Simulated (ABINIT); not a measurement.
The system is Ti2Co.

```xyz
6
Lattice="0.0000 3.3650 3.3650 3.3650 0.0000 3.3650 3.3650 3.3650 0.0000" Properties=species:S:1:pos:R:3 pbc="T T T"
Co    5.0475    5.0475    5.0475
Co    3.3650    3.3650    3.3650
Ti    2.5238    0.8413    2.5238
Ti    2.5238    2.5238    0.8413
Ti    0.8413    2.5238    2.5238
Ti    0.8413    0.8413    0.8413
```

Base run:

| Property | Result |
| --- | --- |
| Program | ABINIT 10.8.3 (patched build) |
| Functional | PBE |
| Potentials or basis | PseudoDojo NC SR PBE v0.5 stringent |
| Cutoff | 1415 eV |
| k mesh | 5 × 5 × 5 |
| Occupations | fermi-dirac, width 0.05 eV |
| Spin | collinear spin, ferromagnetic start |
| Starting moments | [2.0, 2.0, 1.0, 1.0, 1.0, 1.0] μB |

Its results: band gap on the k mesh none (metal or under the smearing width); pressure 23.9 GPa; net moment 1.59 μB per cell; site moments Co +0.64; Ti +0.08 μB.

The run is repeated on the same cell with these changes: potentials or basis from PseudoDojo NC SR PBE v0.5 stringent to JTH PAW PBE v2.0; cutoff from 1415 eV to 707 eV. What comes out?

Band gap on the k mesh none (metal or under the smearing width); pressure 24.3 GPa; net moment 1.49 μB per cell; site moments Co +0.62; Ti +0.08 μB.

Caveats: small starting moments can end in a higher magnetic state in this program; the atomic spheres overlap (some runs).

Run times: of two timed runs behind this (PBE single point; inputs of 6 atoms), the shorter needed 2.7 min of wall time and the longer 5.3 min, on 4 MPI ranks of Arm Neoverse V2. Launch command: `mpirun --bind-to none -np 4 abinit run.abi > log 2>&1`. The hosts were shared with other jobs, which can slow a run.
